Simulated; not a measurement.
Ba3Zr2O7 (I4/mmm): the band gap by level of theory

All numbers come from an electronic-structure code. Non-magnetic throughout; all numbers are computed.

A 12-atom cell of Ba3Zr2O7 (I4/mmm) from a materials database, relaxed with r2SCAN. It is tetragonal, I4/mmm (No. 139); a = 4.203 Å, c = 21.853 Å in the conventional setting, 16.09 Å³ an atom. Ba is surrounded by 12 O at 2.97 Å; Ba is surrounded by 9 O at 2.64–2.98 Å; Zr is surrounded by 6 O at 2.09–2.13 Å; O is surrounded by 2 Zr at 2.10 Å and 4 Ba at 2.88–2.97 Å; O is surrounded by 2 Zr at 2.13 Å and 4 Ba at 2.97 Å; O is surrounded by 1 Zr at 2.09 Å and 5 Ba at 2.64–2.98 Å.

```
Ba Zr O
1.0
    -2.10169    2.10169   10.92661
     2.10169   -2.10169   10.92661
     2.10169    2.10169  -10.92661
Ba Zr O
3 2 7
Direct
  0.00000 0.00000 0.00000
  0.81397 0.81397 0.00000
  0.18603 0.18603 0.00000
  0.59728 0.59728 0.00000
  0.40272 0.40272 0.00000
  0.09621 0.59621 0.50000
  0.50000 0.50000 0.00000
  0.69305 0.69305 0.00000
  0.40379 0.90379 0.50000
  0.59621 0.09621 0.50000
  0.30695 0.30695 0.00000
  0.90379 0.40379 0.50000
```

Relaxed lattice by functional, symmetry kept:
```json
{"functional": "PBE", "k mesh": "8×8×8", "a (Å)": "4.227", "c (Å)": "21.934", "volume (Å³/atom)": "16.33"}
{"functional": "r2SCAN", "k mesh": "8×8×8", "a (Å)": "4.203", "c (Å)": "21.853", "volume (Å³/atom)": "16.09"}
{"functional": "PBEsol", "k mesh": "8×8×8", "a (Å)": "4.179", "c (Å)": "21.649", "volume (Å³/atom)": "15.76"}
```

Band edges at fixed r2SCAN geometry:
```json
{"level": "PBE", "k mesh": "8×8×8", "gap (eV)": "3.22", "kind": "indirect", "edges": "X → Γ", "least direct gap (eV)": "3.32"}
{"level": "PBE+SOC", "k mesh": "8×8×8", "gap (eV)": "3.21", "kind": "indirect", "edges": "X → Γ", "least direct gap (eV)": "3.30"}
{"level": "r2SCAN", "k mesh": "8×8×8", "gap (eV)": "3.72", "kind": "indirect", "edges": "X → Γ", "least direct gap (eV)": "3.83"}
{"level": "HSE06", "k mesh": "6×6×6", "gap (eV)": "4.69", "kind": "indirect", "edges": "X → Γ", "least direct gap (eV)": "4.85"}
{"level": "PBE0", "k mesh": "6×6×6", "gap (eV)": "5.44", "kind": "indirect", "edges": "X → Γ", "least direct gap (eV)": "5.60"}
```
PBE: smearing of 0.02 eV; the others have fixed occupations.
Wave cutoffs: 420 eV, 500 eV (r2SCAN).

With HSE06 the valence top lies at X and the conduction bottom at Γ, 4.69 eV higher; the smallest vertical gap, at Γ, is 4.85 eV. Spin-orbit coupling changes the PBE gap by -0.002 eV, to 3.21 eV.

r2SCAN covers 35 % of the step from PBE to HSE06. Spin-orbit coupling moves PBE's least or direct gap by up to 0.021 eV, so it can be left out where a tenth of an eV counts. Among these functionals the gap stays indirect.

On the PBEsol cell (a = 4.179 Å, c = 21.649 Å), with PBEsol: All optical modes at Γ are real, from 63 to 660 cm⁻¹ without the longitudinal term; this says nothing of other wave vectors. With the long-range field the highest mode reaches 678 cm⁻¹. ε∞: 4.67 along x and y, 4.74 along z. With the ions relaxed, ε⁰ is 59.5 along x and y, 26.5 along z. Born charges, averaged over directions: Ba +2.71 to +2.74, Zr +5.83, O -2.89 to -2.70 e. The program notes that the ground state's band table doesn't vouch for all the bands that the response reads.

Only the levels marked +SOC include spin-orbit coupling.

Time and hardware: 9 timed runs behind this needed 16 s to 7.3 min of wall time each (median 54 s), on one NVIDIA H100 GPU, with 2 threads of AMD EPYC 7R13 (Zen 3). Among them: r2SCAN single point, 16 s; PBE band structure, 18 s; PBE relaxation, 38 s; PBEsol relaxation, 83 s; HSE06 single point, 6.2 min; PBE0 single point, 7.3 min. The times give a sense of scale, and aren't a controlled comparison. The hosts were shared, so the times are rough. The program was a development build.
